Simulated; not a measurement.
An input (plane waves, PAW) for FePt3 that has something wrong with it:

```yaml
crystal:
  lattice:
    - [3.8894942645, 0.0, 0.0]
    - [0.0, 3.8894942645, 0.0]
    - [0.0, 0.0, 3.8894942645]
  atoms:
    - { symbol: Fe, position: [0.0, 0.0, 0.0], spin: 2.5 }
    - { symbol: Pt, position: [0.0, 0.5, 0.5] }
    - { symbol: Pt, position: [0.5, 0.0, 0.5] }
    - { symbol: Pt, position: [0.5, 0.5, 0.0] }
basis:
  ecutwfc: 500
  ecutrho_ratio: 4
kpoints:
  mp_grid: { grid: [10, 10, 10] }
  KSPACING: 400
hamiltonian:
  xc: r2scan
scf:
  occupations: { method: gaussian, width: 0.05 }
  max_iter: 100
output:
  forces: true
  stress: true
magnetization:
  spin_polarized: true
```

Launched as:
```sh
dft run input.yaml --threads 4 --pin off --max-ram 7168MiB --backend cpu --events-out ev --progress --plain --runs-dir out
```

Q: What is wrong with it?

A: A keyword of another program. Against the sound input: kpoints.KSPACING: 400 (the cap on iterations is only a precaution).

What the program printed:

```
Error: YAML parse error: error: line 16 column 3: unknown field `KSPACING`, expected one of mp_grid, list, band_path, initial_grid, further_shifts
  --> <input>:16:3
   |
```

The input was refused before any iteration. Run time: 0.02 s on 4 threads of Arm Neoverse V2 (shared host), peak memory 0.021 GiB. The run before the change (r²SCAN, 500 eV, 10×10×10 mesh) gave:

| run | P (GPa) | gap on the mesh (eV) | cell moment (μB) | largest force component (eV/Å) |
| --- | --- | --- | --- | --- |
| sound | 0.0 | metal | 4.76 | 0.000 |

The two runs also differ in their start: the sound one had the moments 3.93, 0.00, 0.00, 0.00 μB typed, and went on from the state of an earlier run.

The chain of runs began from a cell as deposited in COD, expanded in volume.

Of that run: The run wasn't fully tested for a lower electronic state. No antiparallel order was tried.
